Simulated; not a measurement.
Random displacements in CaF2

These are results of an electronic-structure code, DFT PBEsol, scalar-relativistic, plane waves, PAW, not measurements. The runs took a 420 eV cutoff, a Γ-centred 4×4×4 mesh and Gaussian smearing (0.05 eV). No spin polarisation. Energies are free energies at this smearing, counted from the undisturbed cell; pressure is positive in compression.

The undisturbed cell (relaxed at this level):

```
CELL_PARAMETERS angstrom
5.42076 0.00000 0.00000
0.00000 -5.42076 0.00000
0.00000 0.00000 -5.42076
ATOMIC_POSITIONS crystal
Ca 0.00000 0.00000 0.00000
Ca 0.50000 0.50000 0.00000
Ca 0.50000 0.00000 0.50000
Ca 0.00000 0.50000 0.50000
F 0.25000 0.25000 0.25000
F 0.75000 0.75000 0.25000
F 0.75000 0.25000 0.75000
F 0.25000 0.75000 0.75000
F 0.75000 0.75000 0.75000
F 0.25000 0.25000 0.75000
F 0.25000 0.75000 0.25000
F 0.75000 0.25000 0.25000
```

The atoms are displaced (Å, in the unstrained cell):

```tsv
atom	ux	uy	uz
Ca1	-0.028	-0.005	-0.032
Ca2	-0.056	-0.024	0.050
Ca3	0.020	0.055	0.035
Ca4	-0.020	0.043	-0.012
F5	-0.005	0.014	-0.065
F6	0.018	-0.042	-0.012
F7	0.021	0.027	0.029
F8	0.056	0.012	0.056
F9	-0.003	-0.053	-0.016
F10	-0.026	-0.035	-0.037
F11	0.014	-0.041	0.009
F12	0.007	0.048	-0.006
```

Strain (Voigt, engineering shear): (-0.0797, -0.0081, -0.0737, 0.0519, 0.0667, 0.0163).

Task: What are the energy change, the stress and the forces?

Result: ΔE = 185.4 meV/atom; stress (xx, yy, zz, yz, xz, xy; compression positive) (27.68, 17.49, 26.69, -5.26, -6.51, -0.30) GPa; gap on the mesh 7.81 eV.
| atom | Fx (eV/Å) | Fy | Fz |
| --- | --- | --- | --- |
| Ca1 | 0.38 | -0.26 | 0.22 |
| Ca2 | 0.88 | 0.47 | -1.01 |
| Ca3 | -0.03 | -0.80 | -0.15 |
| Ca4 | -0.02 | -0.54 | 0.42 |
| F5 | -0.25 | -0.78 | 0.29 |
| F6 | -0.47 | 0.30 | -0.01 |
| F7 | -0.85 | -0.72 | -0.21 |
| F8 | -1.16 | -0.65 | -0.11 |
| F9 | 0.76 | 1.14 | -0.15 |
| F10 | 0.58 | 0.90 | -0.06 |
| F11 | 0.13 | 1.11 | 0.31 |
| F12 | 0.04 | -0.18 | 0.45 |

Cost: 1 run of about 0.11 core-minutes, on AMD EPYC 9R45 (Zen 5) (shared hosts).